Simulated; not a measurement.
# Cs2PdCl4, a database entry at a rescaled volume

```yaml
crystal:
  lattice:
    - [7.45451, 0.00000, 0.00000]
    - [0.00000, 7.45451, 0.00000]
    - [0.00000, 0.00000, 4.70362]
  atoms:
    - { symbol: Cs, position: [0.00000, 0.50000, 0.50000] }
    - { symbol: Cs, position: [0.50000, 0.00000, 0.50000] }
    - { symbol: Pd, position: [0.00000, 0.00000, 0.00000] }
    - { symbol: Cl, position: [0.22100, 0.22100, 0.00000] }
    - { symbol: Cl, position: [0.77900, 0.22100, 0.00000] }
    - { symbol: Cl, position: [0.77900, 0.77900, 0.00000] }
    - { symbol: Cl, position: [0.22100, 0.77900, 0.00000] }
```

Single point with PBE, no spin polarisation. Cutoff 420 eV, PAW datasets, 4×4×6 Γ-centred k mesh, fermi-dirac filling (width 0.1 eV).

Question: Give the Bader charges.

Answer: Bader charges in e: Cs +0.86, Pd +0.57, Cl -0.57. In the mean Cs gives up most and Cl takes most.

Question: Is it stable against the elements?

Answer: -1.46 eV an atom against the elements' usual phases (free molecules for gases, crystals otherwise, with no correction for O₂ or N₂), so it is bound against them; other compounds may still compete. Relaxing would lower it.

Question: Are the atoms at rest?

Answer: Nearly at rest: the largest force is 0.001 eV/Å.

Question: What does the stress say?

Answer: The pressure is 0.6 GPa (compression positive), so with the atoms held at these fractions the cell would first expand.

Question: Describe some of the short contacts.

Answer: Pd–Cl at 2.33 Å: least valence density 0.59 e/Å³ and ELF 0.23 there. Cs–Cl at 3.55 Å: least valence density 0.07 e/Å³ and ELF 0.04 there, a closed-shell (ionic or weak) contact. These are pseudo-fields; inside the PAW spheres they differ from the all-electron ones.

Question: Is there a gap, and of what kind?

Answer: The gap is 1.69 eV, direct at the points sampled.

Question: Which orbitals make up the band edges?

Answer: Within 0.7 eV of the edges, the states project mainly on Pd d (64 %) and Cl p (33 %) below the gap and on Cl p (51 %) and Pd d (44 %) above it.

Origin: a database entry at a rescaled volume. Caveats: the exchange-correlation potential is rough where the density is thin.

Timing: the run behind this (7 atoms in its input) took 37 s of wall time on one thread of AMD EPYC 9R45 (Zen 5), with a peak memory of 0.8 GiB. Command: `dft run input.yaml --threads 1 --pin off --max-ram 2560MiB --backend cpu --events-out ev --progress --plain --runs-dir out`. The host was shared with other jobs. The program was a development build.
